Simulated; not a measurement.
Runs of the program on Mn3Si. It takes space group Fm-3m (No. 225, cubic). Conventional cell: a = 5.722 Å, b = 5.722 Å, c = 5.722 Å, α = 90.00°, β = 90.00°, γ = 90.00°. Around Mn (site symmetry -43m) lie 4 Mn at 2.48 Å and 4 Si at 2.48 Å. Mn (site symmetry m-3m) is surrounded by 8 Mn at 2.48 Å. Si (site symmetry m-3m) is surrounded by 8 Mn at 2.48 Å.

```tsv
task	level	cutoff (eV)	basis error allowed	pressure (GPa)	moment (μB)
band structure	PBEsol	282	0.002 eV/atom	-15.9	1.01
band structure	r2SCAN	282	0.002 eV/atom	(a)	1.00
band structure	LDA	282	0.002 eV/atom	-23.3	1.04
single point	PBEsol	305	0.001 eV/atom	-15.9	1.01
```

Alike in all rows: potentials or basis all-electron LAPW, scalar-relativistic; spin collinear, ferromagnetic start; cell as given; k mesh 8 × 8 × 8; smearing fermi-dirac 0.05 eV.

Question: Estimate the missing entries.

Answer: (a) -4.7.

Caveats: so large a pressure means that the cell lies far from this level's equilibrium, or that cutoff or potentials fall short (some runs).

Not every run made on this cell is shown here.

Wall time of the runs with 4 atoms in the input: LDA band structure, 21 s; PBEsol single point, 22 s; PBEsol band structure, 23 s; r2SCAN band structure, 4.4 min. They ran on 4 threads of AMD EPYC 7R13 (Zen 3) or Arm Neoverse V1. Each time covers all that its run computed. The hosts were shared with other jobs. The program was a development build.
